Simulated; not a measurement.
# TaAgO3: a single-point run

The task is a single-point run on TaAgO3. The structure is shown as the input types it.

Computed with an electronic-structure code (density functional or hybrid calculation with the settings of its input, plane waves, unless a step's input says otherwise).

## (1) Starting point

It takes space group Pm-3m (No. 221, cubic). Conventional cell: a = 3.958 Å, b = 3.958 Å, c = 3.958 Å, α = 90.00°, β = 90.00°, γ = 90.00°. Around Ta (site symmetry m-3m) lie 6 O at 1.98 Å. Ag (site symmetry m-3m) is surrounded by 12 O at 2.80 Å. O (site symmetry 4/mmm) has 2 Ta at 1.98 Å and 4 Ag at 2.80 Å in its first shell of neighbours.

As a file:

```cif
data_structure
_symmetry_space_group_name_H-M 'P 1'
_symmetry_Int_Tables_number 1
_cell_length_a 3.9577
_cell_length_b 3.9577
_cell_length_c 3.9577
_cell_angle_alpha 90.000
_cell_angle_beta 90.000
_cell_angle_gamma 90.000
_cell_volume 61.99
loop_
_atom_site_label
_atom_site_type_symbol
_atom_site_fract_x
_atom_site_fract_y
_atom_site_fract_z
_atom_site_occupancy
Ta1 Ta 0.00000 0.00000 0.00000 1
Ag1 Ag 0.50000 0.50000 0.50000 1
O1 O 0.00000 0.00000 0.50000 1
O2 O 0.00000 0.50000 0.00000 1
O3 O 0.50000 0.00000 0.00000 1
```

## (2) The run

Input file input.yaml:

```yaml
crystal:
  lattice:
    - [3.9576878895, 0.0, 0.0]
    - [0.0, 3.9576878895, 0.0]
    - [0.0, 0.0, 3.9576878895]
  atoms:
    - { symbol: Ta, position: [0.0, 0.0, 0.0] }
    - { symbol: Ag, position: [0.5, 0.5, 0.5] }
    - { symbol: O, position: [0.0, 0.0, 0.5] }
    - { symbol: O, position: [0.0, 0.5, 0.0] }
    - { symbol: O, position: [0.5, 0.0, 0.0] }
kpoints:
  mp_grid: { grid: [4, 4, 4] }
hamiltonian:
  xc: pbe
scf:
  occupations: { method: methfessel_paxton, width: 1.5 }
  n_extra_bands: 5
output:
  forces: true
  stress: true
  eigenvalues: true
```

Launch:

```bash
$ dft run input.yaml --threads 4 --pin off --max-ram 4608MiB --backend cpu --events-out ev --progress --plain --runs-dir out
```

**Question.** How will this run end, and is anything wrong with its input?

This run ends as converged. That alone doesn't make the input a sound one.

Look at the input: scf.occupations.width is 1.5. The width is far wider than usual, so occupations near the Fermi level are blurred and the entropy term grows.

Run again and compare: set scf.occupations.width to 0.001.

Time and hardware: two timed runs behind this (inputs of 5 atoms) needed 1.1 s of wall time each, on 4 threads of Intel Xeon at 2.5 GHz (Skylake/Cascade Lake). The hosts were shared, so the times are rough. The program was a development build.
